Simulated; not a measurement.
A 4-atom cell of CuI started from a crystallographic database, relaxed with r2SCAN, was run under altered settings. All numbers are computed, without spin polarisation but where a row says otherwise.

```xyz
4
Lattice="4.2470 0.0000 0.0000 -2.1235 3.6780 0.0000 0.0000 0.0000 6.9997" Properties=species:S:1:pos:R:3 pbc="T T T"
Cu    0.0000    2.4520    0.0449
Cu    2.1235    1.2260    3.5447
I     0.0000    2.4520    2.6500
I     2.1235    1.2260    6.1498
```

The base run's other keys:
```yaml
kpoints:
  mp_grid: { grid: [6, 6, 2] }
hamiltonian:
  xc: hse06
scf:
  occupations: { method: fixed }
  n_extra_bands: 5
```

It takes 17 iterations with 2105 plane waves at 420 eV and 14 k points, and leaves a mean stress of +1.37 GPa. The gap over this mesh is 2.708 eV. It ran on 4 threads of Arm Neoverse N1, with other jobs on the host.

Outcomes, with energy and stress as changes against the base:
```csv
setting,outcome,ΔF (meV/atom),Δ mean stress (GPa),gap on the mesh (eV),iterations,wall time
scf.exx.ecutfock_ratio: 4,converged,0.0,0.0,2.708,17,64 s
basis.ecutwfc: 750,cut off,–,–,–,19,2.6 min
```
A dash marks a value that wasn't obtained or can't be compared. «Cut off» means the job's short time limit, which needn't be the setting's fault. Stress is positive in compression. The base took 61 s. The base's mesh is coarse for a hybrid, so its own values aren't converged.

- basis.ecutwfc: 750. The run had no result when its short time limit came, after 19 iterations (the base needs 17).

Within 1 meV an atom, 0.1 GPa and 0.005 eV of the base stay: scf.exx.ecutfock_ratio: 4.

Spin-orbit coupling is left out, which matters wherever the heavy atoms make up the band edges.

The program warns that its thresholds are loose for a hybrid's stress.

The meshes of the hybrids are coarse, so their gaps aren't converged to the digits shown.
